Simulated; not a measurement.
# CaZn26S27: the cost of one run

All numbers below are computed with an electronic-structure code (DFT PBE, scalar-relativistic, plane waves, PAW).

3 further runs of the same task are left out: 3 set aside as unsound or not needed.

## Step 1: The system as given

The cell holds 54 atoms (CaS27Zn26): a = 11.545 Å, b = 11.545 Å, c = 11.545 Å, α = 60.00°, β = 60.00°, γ = 60.00°.

The coordinates of this cell stand in the input of its own run.

The host was relaxed before at PBE: a = 5.442 Å, b = 5.442 Å, c = 5.442 Å, α = 90.00°, β = 90.00°, γ = 90.00° (conventional cell), 20.150 Å³/atom.

Places, in fractions of the supercell: Ca in place of Zn at (0.333, 0.667, 0.333). The start keeps the symmetry of the ideal site.

Earlier runs gave the host's free energy in this supercell, -114013.747 eV, its gap, 2.02 eV.

## Step 2: Charge 0, atoms relaxed

File input.yaml:

```yaml
crystal:
  lattice:
    - [8.1635358916, 0.0, -8.1635358916]
    - [0.0, 8.1635358916, -8.1635358916]
    - [8.1635358916, 8.1635358916, 0.0]
  atoms:
    - { symbol: Ca, position: [0.3333333333, 0.6666666667, 0.3333333333] }
    - { symbol: Zn, position: [0.3333333333, 0.6666666667, 0.6666666667] }
    - { symbol: Zn, position: [0.3333333333, 0.6666666667, 1.0] }
    - { symbol: Zn, position: [0.3333333333, 0.3333333333, 0.3333333333] }
    - { symbol: Zn, position: [0.3333333333, 0.3333333333, 0.6666666667] }
    - { symbol: Zn, position: [0.3333333333, 0.3333333333, 0.0] }
    - { symbol: Zn, position: [0.3333333333, 1.0, 0.3333333333] }
    - { symbol: Zn, position: [0.3333333333, 1.0, 0.6666666667] }
    - { symbol: Zn, position: [0.3333333333, 1.0, 0.0] }
    - { symbol: Zn, position: [0.0, 0.6666666667, 0.3333333333] }
    - { symbol: Zn, position: [0.0, 0.6666666667, 0.6666666667] }
    - { symbol: Zn, position: [0.0, 0.6666666667, 0.0] }
    - { symbol: Zn, position: [0.0, 0.3333333333, 0.3333333333] }
    - { symbol: Zn, position: [0.0, 0.3333333333, 0.6666666667] }
    - { symbol: Zn, position: [0.0, 0.3333333333, 0.0] }
    - { symbol: Zn, position: [0.0, 1.0, 0.3333333333] }
    - { symbol: Zn, position: [0.0, 1.0, 0.6666666667] }
    - { symbol: Zn, position: [0.0, 1.0, 0.0] }
    - { symbol: Zn, position: [0.6666666667, 0.6666666667, 0.3333333333] }
    - { symbol: Zn, position: [0.6666666667, 0.6666666667, 0.6666666667] }
    - { symbol: Zn, position: [0.6666666667, 0.6666666667, 0.0] }
    - { symbol: Zn, position: [0.6666666667, 0.3333333333, 0.3333333333] }
    - { symbol: Zn, position: [0.6666666667, 0.3333333333, 0.6666666667] }
    - { symbol: Zn, position: [0.6666666667, 0.3333333333, 0.0] }
    - { symbol: Zn, position: [0.6666666667, 1.0, 0.3333333333] }
    - { symbol: Zn, position: [0.6666666667, 1.0, 0.6666666667] }
    - { symbol: Zn, position: [0.6666666667, 1.0, 0.0] }
    - { symbol: S, position: [0.5833333333, 0.5833333333, 0.25] }
    - { symbol: S, position: [0.5833333333, 0.5833333333, 0.5833333333] }
    - { symbol: S, position: [0.5833333333, 0.5833333333, 0.9166666667] }
    - { symbol: S, position: [0.5833333333, 0.25, 0.25] }
    - { symbol: S, position: [0.5833333333, 0.25, 0.5833333333] }
    - { symbol: S, position: [0.5833333333, 0.25, 0.9166666667] }
    - { symbol: S, position: [0.5833333333, 0.9166666667, 0.25] }
    - { symbol: S, position: [0.5833333333, 0.9166666667, 0.5833333333] }
    - { symbol: S, position: [0.5833333333, 0.9166666667, 0.9166666667] }
    - { symbol: S, position: [0.25, 0.5833333333, 0.25] }
    - { symbol: S, position: [0.25, 0.5833333333, 0.5833333333] }
    - { symbol: S, position: [0.25, 0.5833333333, 0.9166666667] }
    - { symbol: S, position: [0.25, 0.25, 0.25] }
    - { symbol: S, position: [0.25, 0.25, 0.5833333333] }
    - { symbol: S, position: [0.25, 0.25, 0.9166666667] }
    - { symbol: S, position: [0.25, 0.9166666667, 0.25] }
    - { symbol: S, position: [0.25, 0.9166666667, 0.5833333333] }
    - { symbol: S, position: [0.25, 0.9166666667, 0.9166666667] }
    - { symbol: S, position: [0.9166666667, 0.5833333333, 0.25] }
    - { symbol: S, position: [0.9166666667, 0.5833333333, 0.5833333333] }
    - { symbol: S, position: [0.9166666667, 0.5833333333, 0.9166666667] }
    - { symbol: S, position: [0.9166666667, 0.25, 0.25] }
    - { symbol: S, position: [0.9166666667, 0.25, 0.5833333333] }
    - { symbol: S, position: [0.9166666667, 0.25, 0.9166666667] }
    - { symbol: S, position: [0.9166666667, 0.9166666667, 0.25] }
    - { symbol: S, position: [0.9166666667, 0.9166666667, 0.5833333333] }
    - { symbol: S, position: [0.9166666667, 0.9166666667, 0.9166666667] }
  host:
    lattice:
      - [0.0, 2.7211786305, 2.7211786305]
      - [2.7211786305, 0.0, 2.7211786305]
      - [2.7211786305, 2.7211786305, 0.0]
    atoms:
      - { symbol: Zn, position: [0.0, 0.0, 0.0] }
      - { symbol: S, position: [0.25, 0.25, 0.25] }
basis:
  ecutwfc: 420
  xc_grid: 2
kpoints:
  mp_grid: { grid: [2, 2, 2], shift: [0.0, 0.0, 0.0] }
hamiltonian:
  xc: pbe
scf:
  occupations: { method: gaussian, width: 0.02 }
output:
  forces: true
  stress: false
  eigenvalues: true
  charged_corrections: { defect_position: [0.33333333, 0.66666667, 0.33333333] }
  write_density: true
  write_potential: true
  elf: true
  volumetric_format: npy
relax:
  adjacent_minimum: "off"
  f_tol: 0.03
  max_steps: 40
```

The run is started by

```console
dft run input.yaml --threads 8 --pin off --max-ram 16384MiB --backend cpu --events-out ev --progress --plain --runs-dir out
```

**Question.** How long does this run take on 8 threads of Arm Neoverse V1, shared host, and how much memory does it need?

About 91 s, with a peak of 4.7 GiB.
